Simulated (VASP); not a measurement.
PtRh under changes of volume

One of the cells (14.848 Å³/atom); the others are scaled copies at fixed shape and fractional positions:

```
CELL_PARAMETERS angstrom
1.37934 0.79636 4.50588
-1.37934 0.79636 4.50588
0.00000 -1.59272 4.50588
ATOMIC_POSITIONS crystal
Pt 0.00000 0.00000 0.00000
Rh 0.50000 0.50000 0.50000
```

The cell comes from a database or a generator and needn't be the stable form of this composition.

* Program: VASP 6.6.1
* Functional: PBE
* Potentials or basis: VASP PAW PBE potentials, release 64 (Pt, Rh_pv)
* Cutoff: 520 eV
* k mesh: 11 × 11 × 11
* Occupations: fermi-dirac, width 0.05 eV
* Spin: no spin polarisation

```csv
volume (Å³/atom),energy over the lowest point (meV/atom),pressure (GPa)
13.684,?,?
13.975,44.79,17.8
14.266,18.82,11.0
14.848,0.00,-0.1
15.140,4.63,-4.8
15.431,17.17,-8.9
```

Task: What does the run at 13.684 Å³/atom give?

Result: Energy over the lowest point 83.77 meV/atom; pressure 25.4 GPa.

Worked out: A Birch-Murnaghan fit of order 3 (a polynomial in V^(-2/3)) to the other rows has its minimum at 14.84 Å³/atom with B0 = V·E''(V) = 252 GPa and B' = 5.4 at fixed shape and positions, which overstates the stiffness. It gives 83.77 meV/atom at 13.684 Å³/atom, against the run's 83.77, and -dE/dV = 25.3 GPa, against 25.4.

Energies are extrapolated to zero smearing.

Run times: 6 timed runs behind this (PBE equation of state; inputs of 2 atoms) needed 2.2 to 3.1 min of wall time each (median 2.8 min), on one MPI rank of Intel Xeon Platinum 8488C (Sapphire Rapids). Launch command: `mpirun -np 1 vasp_std > vasp.out`. The hosts were shared with other jobs.
